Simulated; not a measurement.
Crystal: ZnCdSe2.

```xyz
4
Lattice="4.1505 0.0000 0.0000 0.0000 4.1505 0.0000 0.0000 0.0000 5.9620" Properties=species:S:1:pos:R:3 pbc="T T T"
Cd    0.0000    0.0000    0.0000
Se    2.0752    0.0000    1.6331
Se    0.0000    2.0752    4.3289
Zn    2.0752    2.0752    2.9810
```

The cell comes from a database or a generator and needn't be the stable form of this composition.

Base run:

| Quantity | Value |
| --- | --- |
| Program | unnamed code |
| Functional | PBEsol |
| Potentials or basis | built-in PAW |
| Cutoff | 420 eV (not typed: the program's choice for these potentials) |
| k mesh | 5 × 5 × 4 |
| Occupations | fermi-dirac, width 0.05 eV |
| Spin | no spin polarisation |

Its results: band gap on the k mesh 0.66 eV, direct; pressure -1.3 GPa; largest force 0.049 eV/Å.

Question: After a change of settings the same cell gave: band gap on the k mesh 0.95 eV, direct; pressure 3.8 GPa; largest force 0.030 eV/Å. Which change was it?
A. functional from PBEsol to PBE; spin from no spin polarisation to spin-orbit coupling, no magnetisation; potential files from those of the base run to others of the same set
B. functional from PBEsol to RPBE
C. functional from PBEsol to PBE
D. functional from PBEsol to BLYP

Answer: B.

RPBE binds less tightly than PBEsol, so the same cell stands under more pressure.

Caveats: the PAW data sets come from PBE, with cores solved anew for the run's functional, which leaves a small shift of forces and pressure.

Time and hardware: 8 timed runs behind this (inputs of 4 atoms) took 16 to 85 s of wall time each (median 21 s), on 2 threads of Intel Xeon Platinum 8259CL (Skylake/Cascade Lake). Of these: PBEsol band structure, 16 s; BLYP band structure, 17 s; RPBE band structure, 23 s; PBE band structure with spin-orbit coupling, 85 s. The times give a sense of scale, and aren't a controlled comparison. The hosts were shared, so the times are rough. The program was a development build.
